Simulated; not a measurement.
Debugging a run that restarts from a saved state of SnPt, space group P6_3/mmc (the Python package of the program (0.2.0)).

Script `snpt.py`:
```python
'''Start a denser mesh for SnPt from a saved density.'''

import dft as az
import numpy as np

vectors = np.array([
    [4.1014, 0.0, 0.0],
    [-2.0507, 3.551917, 0.0],
    [0.0, 0.0, 5.4405],
])
system = (
    az.Lattice.of(vectors)
    .atom('Sn', (1 / 3, 2 / 3, 0.25))
    .atom('Sn', (2 / 3, 1 / 3, 0.75))
    .atom('Pt', (0.0, 0.0, 0.0))
    .atom('Pt', (0.0, 0.0, 0.5))
)

model = system.calculation()
model = model.functional('PBEsol')
model = model.basis(16 * az.Ha)
model = model.kpoints(7, 7, 4)
model = model.occupations('Marzari-Vanderbilt', width=0.05)
model = model.relax()
model = model.elastic('clamped_ion')
coarse = model.kpoints(*(3, 3, 2)).checkpoint(write='ground.run').run(threads=1).report
warm = model.kpoints(*(6, 6, 4)).checkpoint(read='ground.run').run(threads=1).report
cold = model.kpoints(*(6, 6, 4)).run(threads=1).report
for label, report in (('coarse', coarse), ('fine, from the saved density', warm), ('fine, fresh start', cold)):
    print(f'{label:30s} F = {report["free_energy_ev"]:.5f} eV  iterations {report["n_iterations"]}')
```

```console
$ python snpt.py
Traceback (most recent call last):
  File "snpt.py", line 25, in <module>
    model = model.elastic('clamped_ion')
  ...
dft.errors.InputError: .elastic: this is already a relax run, and a run has one kind. Branch from the calculation before .relax(…) to get a elastic run with the same settings
```
(Library frames cut from the traceback.)

Why does it end like this?

The fault: two kinds of run are asked of one calculation. Mended:

Script `snpt.py`:
```python
'''Start a denser mesh for SnPt from a saved density.'''

import dft as az
import numpy as np

vectors = np.array([
    [4.1014, 0.0, 0.0],
    [-2.0507, 3.551917, 0.0],
    [0.0, 0.0, 5.4405],
])
system = (
    az.Lattice.of(vectors)
    .atom('Sn', (1 / 3, 2 / 3, 0.25))
    .atom('Sn', (2 / 3, 1 / 3, 0.75))
    .atom('Pt', (0.0, 0.0, 0.0))
    .atom('Pt', (0.0, 0.0, 0.5))
)

model = system.calculation()
model = model.functional('PBEsol')
model = model.basis(16 * az.Ha)
model = model.occupations('Marzari-Vanderbilt', width=0.05)
coarse = model.kpoints(*(3, 3, 2)).checkpoint(write='ground.run').run(threads=1).report
warm = model.kpoints(*(6, 6, 4)).checkpoint(read='ground.run').run(threads=1).report
cold = model.kpoints(*(6, 6, 4)).run(threads=1).report
for label, report in (('coarse', coarse), ('fine, from the saved density', warm), ('fine, fresh start', cold)):
    print(f'{label:30s} F = {report["free_energy_ev"]:.5f} eV  iterations {report["n_iterations"]}')
```

With that change:

```console
$ python snpt.py
coarse                         F = -36669.65904 eV  iterations 7
fine, from the saved density   F = -36669.50860 eV  iterations 6
fine, fresh start              F = -36669.50860 eV  iterations 6
```

What to keep in mind:
- Absolute energies stand on the zero of these potentials, so only differences at equal settings mean something. A total without «per atom» is that of the cell as typed.
- The mesh is modest for a metal, so energies can be off by several to tens of meV an atom and pressures by half a GPa or more; differences at equal mesh fare better.
- Spin-orbit coupling, which matters for elements this heavy, is left out.
- The starting cell is as deposited in a crystallographic database; the results hold for this polymorph, which needn't be the stable one.
- Wall time of the script: 6.1 s on 1 thread of Arm Neoverse V2 (shared host), peak memory 0.43 GiB.

(Lines on the test bed's own set-up are left out of the output.)
